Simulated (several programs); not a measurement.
# Cu2WS4 (P-42m) from semi-empirical methods to plane-wave DFT

A 7-atom cell of Cu2WS4 (P-42m) from a materials database, relaxed with r2SCAN+rVV10 in the unnamed code, was computed with several methods. Space group P-42m (No. 111), tetragonal; a = 5.385 Å, c = 5.181 Å in the conventional setting, 21.46 Å³ an atom. Cu is surrounded by 4 S at 2.30 Å and 2 W at 2.69 Å; W is surrounded by 4 S at 2.23 Å and 4 Cu at 2.69 Å; S is surrounded by 1 W at 2.23 Å and 2 Cu at 2.30 Å. Calculated for a static, non-magnetic cell.

```xyz
7
Lattice="5.3850 0.0000 0.0000 0.0000 5.3850 0.0000 0.0000 0.0000 5.1815" Properties=species:S:1:pos:R:3 pbc="T T T"
Cu    0.0000    2.6925    0.0000
Cu    2.6925    0.0000    0.0000
W     0.0000    0.0000    0.0000
S     1.2893    4.0957    1.2895
S     4.0957    4.0957    3.8920
S     1.2893    1.2893    3.8920
S     4.0957    1.2893    1.2895
```

Gaps and times are for a single point on this cell; volume and bulk modulus come from each method's own relaxation or energy curve at fixed shape, which is too stiff where a cell has free coordinates or axes. Times are rough, from shared hosts (Arm Neoverse V1; Intel Xeon 6975P-C), and each method has its own mesh and cell size. A double dagger marks a value from a curve with shape and coordinates held. PM6 (MOPAC), PM7 (MOPAC), GFN1-xTB (tblite), GFN2-xTB (tblite) treat a cluster of cells at its zone centre, which samples few k points: where these miss a band edge, the gap comes out too large for that reason alone. Gaps from k meshes are read at a limited set of points (mesh, symmetry points, PBE's band edges), so each method's own least gap may be somewhat smaller. xTB and the PM methods were fitted mostly to molecules, and can miss a solid's gap by electronvolts. Minimal bases can be far off for gaps. Times of the plane-wave rungs are withheld (a dash), since they come from other jobs, hosts and meshes; the meshes of hybrids and Hartree-Fock don't converge their gaps to the digits shown. Curves at held shape can't give the bulk modulus of a layered or molecular crystal, so none is listed. GLLB-SC's gap includes the derivative discontinuity. d marks a direct gap, i an indirect one (no mark: not told apart), a dash a value that wasn't computed or didn't pass its checks.

```csv
method,kind,gap (eV),own volume (Å³/atom),bulk modulus (GPa),atoms computed,processor time
PBE-D3(BJ),semilocal,–,20.94,–,7,–
r2SCAN+rVV10,semilocal,–,21.46,–,7,–
"light PBE (260 eV, its own mesh)",light plane-wave,1.34 i,–,–,7,3.3 s
GFN1-xTB (tblite),tight binding,2.24,22.76‡,–,cluster,–
GFN2-xTB (tblite),tight binding,1.35,23.07‡,–,cluster,–
PBE/SZV (CP2K),small basis,1.62 i,22.76‡,–,7,–
PM7 (MOPAC),semi-empirical,6.45,–,–,cluster,–
PBE,semilocal,1.33 i,–,–,7,–
PM6 (MOPAC),semi-empirical,5.06,–,–,cluster,–
PBE/DZVP (CP2K),small basis,1.34 i,22.22‡,–,7,–
GLLB-SC (GPAW),model potential,2.22,–,–,7,–
r2SCAN,semilocal,1.47 i,–,–,7,–
PBE+SOC,semilocal,1.30 i,–,–,7,–
HSE06,hybrid,2.17 i,–,–,7,–
PBE0,hybrid,2.89 i,–,–,7,–
```

Against HSE06 (2.17 eV) the nearest gap at the points sampled is that of GLLB-SC (GPAW) (+0.05 eV) and the farthest that of PM7 (MOPAC) (+4.28 eV). HSE06 is only a yardstick of convenience, and nearness to it can be luck.

Only the rows marked +SOC include spin-orbit coupling.
